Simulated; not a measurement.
# Ge (I4_1/amd): notebook

One crystal, Ge, is run at these levels: r2SCAN, PBEsol; tasks: band structure, single point, equation of state.

All numbers are computed with an electronic-structure code; they aren't measurements. Logs are shortened: lines on timing, memory, paths and dates and some standing lists are left out, and cuts for length are marked.

### 1 The structure

Symmetry: I4_1/amd, No. 141, tetragonal system. The conventional cell has a = 5.149 Å, b = 5.149 Å, c = 2.795 Å, α = 90.00°, β = 90.00°, γ = 90.00°. Ge (site symmetry -4m2) is surrounded by 6 Ge at 2.67 to 2.79 Å.

This isn't the form of Ge at room conditions, which is diamond.

### 2 Band structure, r2SCAN

input.yaml

```yaml
crystal:
  lattice:
    - [-2.574489719, 2.574489719, 1.3974126432]
    - [2.574489719, -2.574489719, 1.3974126432]
    - [2.574489719, 2.574489719, -1.3974126432]
  atoms:
    - { symbol: Ge, position: [0.5, 0.5, 0.0] }
    - { symbol: Ge, position: [0.25, 0.75, 0.5] }
hamiltonian:
  xc: r2scan
  pseudopotentials: { kind: paw }
kpoints:
  mp_grid: { grid: [11, 11, 11] }
  band_path:
    path:
      - [[0.0, 0.0, 0.0], [0.0, 0.0, 0.5], [-0.5, 0.5, 0.5], [0.0, 0.0, 0.0], [0.323655812, 0.323655812, -0.323655812], [0.25, 0.25, 0.25], [0.0, 0.5, 0.0], [-0.323655812, 0.676344188, 0.323655812], [-0.5, 0.5, 0.5]]
      - [[0.0, 0.0, 0.5], [0.25, 0.25, 0.25]]
    npoints: 14
scf:
  occupations: { method: fermi_dirac, width: 0.05 }
  n_extra_bands: 6
output:
  forces: true
  stress: true
  eigenvalues: true
  fatbands: false
```

Potentials or basis: built-in PAW.

Run with:

```console
$ dft run input.yaml --threads 2 --pin off --max-ram 5632MiB --backend cpu --events-out ev --progress --plain --runs-dir out
```

The program printed:

```text
Warning: RAYON_NUM_THREADS=2 ignored (pool sized by the plan → 2); use --threads N
scf.n_extra_bands = 6 over 14 filled bands (N_el = 28.0): the run solves 20 bands
Engine: dft, aarch64-unknown-linux-gnu
Pseudopotentials: kind: paw
Pseudopotential: Ge, paw, valence charge 14, recommended cutoff 500 eV (meta_gga), Ge.paw
Functional definition: r2SCAN
  parameter k0 = 0.174
  parameter k1 = 0.065
  parameter a1 = 4.9479
  exchange = r2scan_x(k0 = k0, k1 = k1, a1 = a1)
  correlation = r2scan_c
Crystal: 2 atoms, lattice volume = 37.048 Å³
Basis set: ecut = 500 eV, 909 PW (Γ), exchange–correlation on 120×120×120 points (64 copies of the dense FFT grid, shifted against one another)
Bands: 20, of which v1, the nominal top of the filled ones, is band 14 counted from 1 (13 counted from 0)
Symmetry: 16 space group operations
Space group: I41/amd (ITA 141), of the structure as read, at distance tolerance 3.3e-5 Å
k-points: 126 of 1331
Non-local potential: Ge, projectors of the file, l = 0: 2, l = 1: 2, l = 2: 3, l = 3: 1
PAW form: soft (Blöchl's): semilocal exchange-correlation on the pseudo side does not see the compensation charge
PAW frozen core: Ge, regenerated for the run's functional (the file was generated under x = pbe(κ = 0.804, μ = 0.2195149727645171), c = pbe(β = 0.06672455060314922))
PAW one-centre angular grid: Ge, 590 points (default); XC on 160 Gauss nodes
Initial density: superposition of atomic densities (neutral atoms: chi_scale 0, normalization atom), corrected by the library's trained network
Initial wavefunctions: pseudopotential atomic-orbital guess
Functional: x = r2scan, c = r2scan; τ floored in thin density (d = 2e-4 eV/Å³)
SCF iter   1: F=—  HF=-8605.060011 eV  |F-HF|=—  |Δ(HF+E_count)|=         —  Δρ=6.92e-3  dr2=5.60e-3  dr2_τ=1.81e-3  ethr=1.77e-3  ⟨swp⟩=5.8  Hψ=11533  notcnv=0  defer=32
preconditioner: auto → Kerker (q_TF=auto, 2.604 Å⁻¹)  [metal: Δε(μ)=0.057 eV  Ē_g=26.666 eV  σ=0.050 eV  W_gap=0.26  n_scr=16 (ndim 8)  ℏωp=32.3 eV  f_vac=0.000  D(μ)=0.91/eV (n_scr^D=4)]
SCF iter   2: F=—  HF=-8605.086358 eV  |F-HF|=—  |Δ(HF+E_count)|=   2.63e-2  Δρ=2.62e-3  dr2=1.14e-3  dr2_τ=2.17e-5  ethr=2.00e-5  ⟨swp⟩=2.0  Hψ=5897  notcnv=0  defer=151
SCF iter   3: F=—  HF=-8605.086990 eV  |F-HF|=—  |Δ(HF+E_count)|=   6.32e-4  Δρ=1.70e-3  dr2=5.74e-4  dr2_τ=6.85e-6  ethr=4.06e-6  ⟨swp⟩=1.0  Hψ=2369  notcnv=0  defer=151
SCF iter   4: F=—  HF=-8605.087328 eV  |F-HF|=—  |Δ(HF+E_count)|=   3.38e-4  Δρ=4.83e-4  dr2=6.84e-5  dr2_τ=7.19e-7  ethr=2.05e-6  ⟨swp⟩=2.0  Hψ=2872  notcnv=0  defer=151
SCF iter   5: F=—  HF=-8605.087364 eV  |F-HF|=—  |Δ(HF+E_count)|=   3.60e-5  Δρ=8.58e-5  dr2=2.74e-6  dr2_τ=1.34e-8  ethr=2.44e-7  ⟨swp⟩=2.0  Hψ=2876  notcnv=0  defer=151
SCF iter   6: F=-8605.087365 eV  HF=-8605.087365 eV  |F-HF|=6.89e-10  |Δ(HF+E_count)|=   1.16e-6  Δρ=7.48e-6  dr2=2.55e-8  dr2_τ=1.69e-10  ethr=3.57e-10  ⟨swp⟩=6.9  Hψ=11900  notcnv=0
SCF 1 converged in 6 iterations: F = -8605.087365 eV  dr2 = 2.55e-8
NSCF: frozen V_eff on 128 k-points
SCF converged after 6 iterations
Free energy (F): -8605.087365 eV
Harris-Foulkes:  -8605.087365 eV  (|F-HF|=6.89e-10)
Internal energy: -8605.080176 eV  (E = F + TS)
E sigma→0 (E₀):  -8605.083771 eV
Entropy (-TS):   -0.007188 eV (-3.594 meV/atom)
Fermi energy:    11.106792 eV
--- Per-component energies (eV) ---
  E_band       = -240.475790
  E_kinetic    = 221.264944
  E_local      = -4291.964082  (includes V_loc(G=0)·N_el)
  E_nonlocal   = 835.921630
  E_hartree    = 1882.954461
  E_xc         = -138.354056
  E_vxc        = -136.238733  (∫ρ·V_xc dr)
  E_paw        = -4063.928824  (= ΣΔE_a)
  E_vpaw       = -643.127998  (= ΣTr[D̂ρ^β])
  E_aug_tail   = 0.000033  (compensation charges beyond the density's cutoff)
  E_vtau       = 7.768639  (kinetic-family band-sum trace: ∫τ·v_τ [+ j·A + Jᵃ·Aᵃ] dr)
  E_ewald      = -3048.802751
  E_core_change = -2.171532  (= ΣΔE_core)
  E_smearing   = -0.007188  (= −TS)
  E_closure    = -0.000000  (closes the sum)
  Σ components = -8605.087365   (vs F -8605.087365, Δ=0.00e0)
--- Forces (eV/Å), atoms counted from 1 ---
  atom   1  Ge     0.00000000    -0.00000000     0.00000000
  atom   2  Ge    -0.00000000     0.00000000     0.00000000
  max |Σ_I F_I| component: 2.78e-17 eV/Å
--- Stress (GPa, compression-positive) ---
        0.431040      -0.000000      -0.000000
       -0.000000       0.431040      -0.000000
        0.000000       0.000000       1.076552
  P = ⅓ Tr σ = 0.6462 GPa (6.462 kbar)
--- Band table (eV; the first three rows and the last of 126) ---
  k-point 0: bands = ["-14.3554", "-14.3092", "-14.2765", "-14.2725", "-14.1601", "-14.1601", "-14.1541", "-14.1541", "-14.0851", "-14.0180", "-2.8610", "6.9563", "8.5372", "8.5372", "14.8221", "19.0624", "19.0624", "19.6544", "19.8782", "23.1631"]
  k-point 1: bands = ["-14.3507", "-14.3101", "-14.2793", "-14.2682", "-14.1623", "-14.1578", "-14.1528", "-14.1524", "-14.0880", "-14.0230", "-2.7650", "6.0352", "8.6428", "9.2575", "15.2955", "17.9748", "18.5768", "19.7904", "20.0264", "23.8048"]
  k-point 2: bands = ["-14.3370", "-14.3123", "-14.2863", "-14.2559", "-14.1690", "-14.1519", "-14.1498", "-14.1472", "-14.0964", "-14.0367", "-2.4773", "4.5757", "8.9583", "10.1938", "16.4313", "16.6339", "17.4714", "19.5772", "19.9333", "23.8080"]
  k-point 125: bands = ["-14.3156", "-14.3151", "-14.1925", "-14.1811", "-14.1650", "-14.1610", "-14.1568", "-14.1500", "-14.1500", "-14.1478", "1.4915", "1.8420", "4.9563", "5.3102", "17.6348", "17.6477", "22.1818", "22.5765", "26.9657", "27.0062"]
```

It took 9.1 s on 2 threads of Arm Neoverse V1, shared host; peak memory 0.49 GiB.

What came out:

* Free energy: -8605.0874 eV
* Pressure: 0.6 GPa
* Band gap on the k mesh: none (metal or under the smearing width)

Levels at the corners of the path, in eV from the Fermi level:
```csv
point,band 12,band 13,band 14,band 15,band 16,band 17
Γ,-4.15,-2.57,-2.57,3.72,7.96,7.96
X,-11.09,0.54,0.54,2.15,2.15,7.99
M,-9.31,-6.20,-6.20,6.50,6.50,11.61
Γ,-4.15,-2.57,-2.57,3.72,7.96,7.96
Z,-6.75,-4.02,-3.79,-3.79,4.05,7.01
P,-7.17,-4.59,-4.59,4.36,4.36,5.21
N,-6.69,-2.68,-2.22,-1.51,2.77,3.76
Z1,-6.75,-4.02,-3.79,-3.79,4.05,7.01
M,-9.31,-6.20,-6.20,6.50,6.50,11.61
X,-11.09,0.54,0.54,2.15,2.15,7.99
P,-7.17,-4.59,-4.59,4.36,4.36,5.21
```

Caveat: the PAW data sets come from PBE, with cores solved anew for the run's functional, which leaves a small shift of forces and pressure.

### 3 Single point, r2SCAN, 17.41 Å³/atom (volume scaled by 0.94)

input.yaml

```yaml
crystal:
  lattice:
    - [-2.5219343658, 2.5219343658, 1.3688860134]
    - [2.5219343658, -2.5219343658, 1.3688860134]
    - [2.5219343658, 2.5219343658, -1.3688860134]
  atoms:
    - { symbol: Ge, position: [0.5, 0.5, 0.0] }
    - { symbol: Ge, position: [0.25, 0.75, 0.5] }
hamiltonian:
  xc: r2scan
  pseudopotentials: { kind: paw }
kpoints:
  mp_grid: { grid: [11, 11, 11] }
scf:
  occupations: { method: fermi_dirac, width: 0.05 }
output:
  forces: true
  stress: true
  eigenvalues: true
```

Potentials or basis: built-in PAW.

Run with:

```console
$ dft run input.yaml --threads 2 --pin off --max-ram 5632MiB --backend cpu --events-out ev --progress --plain --runs-dir out
```

The program printed:

```text
Warning: RAYON_NUM_THREADS=2 ignored (pool sized by the plan → 2); use --threads N
Engine: dft, aarch64-unknown-linux-gnu
Pseudopotentials: kind: paw
Pseudopotential: Ge, paw, valence charge 14, recommended cutoff 500 eV (meta_gga), Ge.paw
Functional definition: r2SCAN
  parameter k0 = 0.174
  parameter k1 = 0.065
  parameter a1 = 4.9479
  exchange = r2scan_x(k0 = k0, k1 = k1, a1 = a1)
  correlation = r2scan_c
Crystal: 2 atoms, lattice volume = 34.825 Å³
Basis set: ecut = 500 eV, 869 PW (Γ), exchange–correlation on 120×120×120 points (64 copies of the dense FFT grid, shifted against one another)
Bands: 18, of which v1, the nominal top of the filled ones, is band 14 counted from 1 (13 counted from 0)
Symmetry: 16 space group operations
Space group: I41/amd (ITA 141), of the structure as read, at distance tolerance 3.3e-5 Å
k-points: 126 of 1331
Non-local potential: Ge, projectors of the file, l = 0: 2, l = 1: 2, l = 2: 3, l = 3: 1
PAW form: soft (Blöchl's): semilocal exchange-correlation on the pseudo side does not see the compensation charge
PAW frozen core: Ge, regenerated for the run's functional (the file was generated under x = pbe(κ = 0.804, μ = 0.2195149727645171), c = pbe(β = 0.06672455060314922))
PAW one-centre angular grid: Ge, 590 points (default); XC on 160 Gauss nodes
Initial density: superposition of atomic densities (neutral atoms: chi_scale 0, normalization atom), corrected by the library's trained network
Initial wavefunctions: pseudopotential atomic-orbital guess
[... 8 lines left out ...]
SCF 1 converged in 6 iterations: F = -8605.041414 eV  dr2 = 2.75e-8
SCF converged after 6 iterations
Free energy (F): -8605.041414 eV
Harris-Foulkes:  -8605.041414 eV  (|F-HF|=1.26e-8)
Internal energy: -8605.035258 eV  (E = F + TS)
E sigma→0 (E₀):  -8605.038336 eV
Entropy (-TS):   -0.006155 eV (-3.078 meV/atom)
Fermi energy:    12.126810 eV
--- Per-component energies (eV) ---
  E_band       = -215.361908
  E_kinetic    = 223.270331
  E_local      = -4192.108913  (includes V_loc(G=0)·N_el)
  E_nonlocal   = 836.846647
  E_hartree    = 1845.348763
  E_xc         = -139.325893
  E_vxc        = -137.583573  (∫ρ·V_xc dr)
  E_paw        = -4064.557014  (= ΣΔE_a)
  E_vpaw       = -644.277293  (= ΣTr[D̂ρ^β])
  E_aug_tail   = 0.000027  (compensation charges beyond the density's cutoff)
  E_vtau       = 7.797938  (kinetic-family band-sum trace: ∫τ·v_τ [+ j·A + Jᵃ·Aᵃ] dr)
  E_ewald      = -3112.337674
  E_core_change = -2.171532  (= ΣΔE_core)
  E_smearing   = -0.006155  (= −TS)
  E_closure    = -0.000000  (closes the sum)
  Σ components = -8605.041414   (vs F -8605.041414, Δ=0.00e0)
--- Forces (eV/Å), atoms counted from 1 ---
  atom   1  Ge     0.00000000    -0.00000000     0.00000000
  atom   2  Ge     0.00000000    -0.00000000     0.00000000
  max |Σ_I F_I| component: 5.55e-17 eV/Å
--- Stress (GPa, compression-positive) ---
        6.111408       0.000000      -0.000000
        0.000000       6.111408       0.000000
        0.000000      -0.000000       6.654584
  P = ⅓ Tr σ = 6.2925 GPa (62.925 kbar)
--- Band table (eV; the first three rows and the last of 126) ---
  k-point 0: bands = ["-13.4428", "-13.3857", "-13.3496", "-13.3483", "-13.2090", "-13.2090", "-13.2020", "-13.2020", "-13.1215", "-13.0438", "-2.4431", "8.1727", "9.3309", "9.3309", "15.6645", "20.5012", "20.5012", "21.1601"]
  k-point 1: bands = ["-13.4373", "-13.3868", "-13.3527", "-13.3431", "-13.2115", "-13.2063", "-13.2004", "-13.1999", "-13.1249", "-13.0496", "-2.3423", "7.0393", "9.4425", "10.2398", "16.1721", "19.3178", "19.9812", "21.3255"]
  k-point 2: bands = ["-13.4211", "-13.3896", "-13.3608", "-13.3281", "-13.2196", "-13.1993", "-13.1968", "-13.1939", "-13.1350", "-13.0660", "-2.0399", "5.4378", "9.7757", "11.2535", "17.6062", "17.6667", "18.8102", "21.0735"]
  k-point 125: bands = ["-13.3936", "-13.3931", "-13.2526", "-13.2399", "-13.2167", "-13.2120", "-13.2050", "-13.1979", "-13.1971", "-13.1946", "2.2218", "2.6254", "5.5096", "5.9163", "18.9101", "18.9233", "23.9127", "24.3378"]
```

Run time: 5.7 s. Hardware: 2 threads of Arm Neoverse V1, shared host; peak memory 0.47 GiB.

What came out:

```yaml
Free_energy: -8605.0414 eV
Pressure: 6.3 GPa
Band_gap_on_the_k_mesh: none (metal or under the smearing width)
```

Caveat: the PAW data sets come from PBE, with cores solved anew for the run's functional, which leaves a small shift of forces and pressure.

### 4 Single point, r2SCAN, 17.78 Å³/atom (volume scaled by 0.96)

input.yaml

```yaml
crystal:
  lattice:
    - [-2.5396950521, 2.5396950521, 1.3785263734]
    - [2.5396950521, -2.5396950521, 1.3785263734]
    - [2.5396950521, 2.5396950521, -1.3785263734]
  atoms:
    - { symbol: Ge, position: [0.5, 0.5, 0.0] }
    - { symbol: Ge, position: [0.25, 0.75, 0.5] }
hamiltonian:
  xc: r2scan
  pseudopotentials: { kind: paw }
kpoints:
  mp_grid: { grid: [11, 11, 11] }
scf:
  occupations: { method: fermi_dirac, width: 0.05 }
output:
  forces: true
  stress: true
  eigenvalues: true
  write_density: true
  write_potential: true
  elf: true
  volumetric_format: npy
```

Run with:

```console
$ dft run input.yaml --threads 2 --pin off --max-ram 5632MiB --backend cpu --events-out ev --progress --plain --runs-dir out
```

It took 7.1 s on 2 threads of Arm Neoverse V1, shared host; peak memory 0.48 GiB.

It converged, with:

- Free energy: -8605.0656 eV
- Pressure: 4.2 GPa
- Band gap on the k mesh: none (metal or under the smearing width)

Caveat: the PAW data sets come from PBE, with cores solved anew for the run's functional, which leaves a small shift of forces and pressure.

### 5 Single point, r2SCAN, 18.15 Å³/atom (volume scaled by 0.98)

input.yaml

```yaml
crystal:
  lattice:
    - [-2.5572107439, 2.5572107439, 1.3880337523]
    - [2.5572107439, -2.5572107439, 1.3880337523]
    - [2.5572107439, 2.5572107439, -1.3880337523]
  atoms:
    - { symbol: Ge, position: [0.5, 0.5, 0.0] }
    - { symbol: Ge, position: [0.25, 0.75, 0.5] }
hamiltonian:
  xc: r2scan
  pseudopotentials: { kind: paw }
kpoints:
  mp_grid: { grid: [11, 11, 11] }
scf:
  occupations: { method: fermi_dirac, width: 0.05 }
output:
  forces: true
  stress: true
  eigenvalues: true
```

Run with:

```console
$ dft run input.yaml --threads 2 --pin off --max-ram 5632MiB --backend cpu --events-out ev --progress --plain --runs-dir out
```

It took 6.5 s on 2 threads of Arm Neoverse V1, shared host; peak memory 0.47 GiB.

It converged, with:

| Property | Result |
| --- | --- |
| Free energy | -8605.0806 eV |
| Pressure | 2.3 GPa |
| Band gap on the k mesh | none (metal or under the smearing width) |

Caveat: the PAW data sets come from PBE, with cores solved anew for the run's functional, which leaves a small shift of forces and pressure.

### 6 Single point, r2SCAN, 18.52 Å³/atom

input.yaml, as its differences from that of step 5:

```diff
@@ -2,5 +2,5 @@
   lattice:
-    - [-2.5572107439, 2.5572107439, 1.3880337523]
-    - [2.5572107439, -2.5572107439, 1.3880337523]
-    - [2.5572107439, 2.5572107439, -1.3880337523]
+    - [-2.574489719, 2.574489719, 1.3974126432]
+    - [2.574489719, -2.574489719, 1.3974126432]
+    - [2.574489719, 2.574489719, -1.3974126432]
   atoms:
```

Potentials or basis: built-in PAW.

Run with:

```console
$ dft run input.yaml --threads 2 --pin off --max-ram 5632MiB --backend cpu --events-out ev --progress --plain --runs-dir out
```

It took 5.7 s on 2 threads of Arm Neoverse V1, shared host; peak memory 0.47 GiB.

Results (log left out):

- Free energy: -8605.0874 eV
- Pressure: 0.6 GPa
- Band gap on the k mesh: none (metal or under the smearing width)

Caveat: the PAW data sets come from PBE, with cores solved anew for the run's functional, which leaves a small shift of forces and pressure.

### 7 Single point, r2SCAN, 18.89 Å³/atom (volume scaled by 1.02)

input.yaml, as its differences from that of step 6:

```diff
@@ -2,5 +2,5 @@
   lattice:
-    - [-2.574489719, 2.574489719, 1.3974126432]
-    - [2.574489719, -2.574489719, 1.3974126432]
-    - [2.574489719, 2.574489719, -1.3974126432]
+    - [-2.5915398167, 2.5915398167, 1.4066673013]
+    - [2.5915398167, -2.5915398167, 1.4066673013]
+    - [2.5915398167, 2.5915398167, -1.4066673013]
   atoms:
```

Run with:

```console
$ dft run input.yaml --threads 2 --pin off --max-ram 5632MiB --backend cpu --events-out ev --progress --plain --runs-dir out
```

Run time: 5.8 s. Hardware: 2 threads of Arm Neoverse V1, shared host; peak memory 0.48 GiB.

It converged, with:

```
Free energy            : -8605.0868 eV
Pressure               : -0.9 GPa
Band gap on the k mesh : none (metal or under the smearing width)
```

Caveat: the PAW data sets come from PBE, with cores solved anew for the run's functional, which leaves a small shift of forces and pressure.

### 8 Single point, r2SCAN, 19.27 Å³/atom (volume scaled by 1.04)

input.yaml, as its differences from that of step 7:

```diff
@@ -2,5 +2,5 @@
   lattice:
-    - [-2.5915398167, 2.5915398167, 1.4066673013]
-    - [2.5915398167, -2.5915398167, 1.4066673013]
-    - [2.5915398167, 2.5915398167, -1.4066673013]
+    - [-2.6083684688, 2.6083684688, 1.4158017605]
+    - [2.6083684688, -2.6083684688, 1.4158017605]
+    - [2.6083684688, 2.6083684688, -1.4158017605]
   atoms:
```

Run with:

```console
$ dft run input.yaml --threads 2 --pin off --max-ram 5632MiB --backend cpu --events-out ev --progress --plain --runs-dir out
```

Wall time 5.8 s (2 threads of Arm Neoverse V1, shared host); peak memory 0.48 GiB.

The run converged. Its results:

```
Free energy            : -8605.0797 eV
Pressure               : -2.2 GPa
Band gap on the k mesh : none (metal or under the smearing width)
```

Caveat: the PAW data sets come from PBE, with cores solved anew for the run's functional, which leaves a small shift of forces and pressure.

### 9 Single point, r2SCAN, 19.64 Å³/atom (volume scaled by 1.06)

input.yaml, as its differences from that of step 8:

```diff
@@ -2,5 +2,5 @@
   lattice:
-    - [-2.6083684688, 2.6083684688, 1.4158017605]
-    - [2.6083684688, -2.6083684688, 1.4158017605]
-    - [2.6083684688, 2.6083684688, -1.4158017605]
+    - [-2.6249827287, 2.6249827287, 1.4248198492]
+    - [2.6249827287, -2.6249827287, 1.4248198492]
+    - [2.6249827287, 2.6249827287, -1.4248198492]
   atoms:
```

Potentials or basis: built-in PAW.

Run with:

```console
$ dft run input.yaml --threads 2 --pin off --max-ram 5632MiB --backend cpu --events-out ev --progress --plain --runs-dir out
```

It took 6.1 s on 2 threads of Arm Neoverse V1, shared host; peak memory 0.48 GiB.

The run converged. Its results:

| Item | Value |
| --- | --- |
| Free energy | -8605.0666 eV |
| Pressure | -3.4 GPa |
| Band gap on the k mesh | none (metal or under the smearing width) |

Caveat: the PAW data sets come from PBE, with cores solved anew for the run's functional, which leaves a small shift of forces and pressure.

### 10 Equation of state, r2SCAN

No new run: the results of the series are fitted here.

What came out:

```
Equilibrium volume                        : 18.68 Å³/atom
Bulk modulus at fixed shape and positions : 76 GPa
Pressure derivative of the bulk modulus   : 4.5
```

Energy against volume, from the lowest point:
| volume (Å³/atom) | energy (meV/atom) |
| --- | --- |
| 17.413 | 22.98 |
| 17.783 | 10.89 |
| 18.154 | 3.40 |
| 18.524 | 0.00 |
| 18.895 | 0.27 |
| 19.265 | 3.84 |
| 19.636 | 10.37 |

Caveat: the cell was scaled at fixed shape and fractional positions, which overstates the stiffness of a crystal with free parameters, most of all of layers and chains; the PAW data sets were made with another functional, which shifts forces and pressure a little.

[end of part 1 of 2]
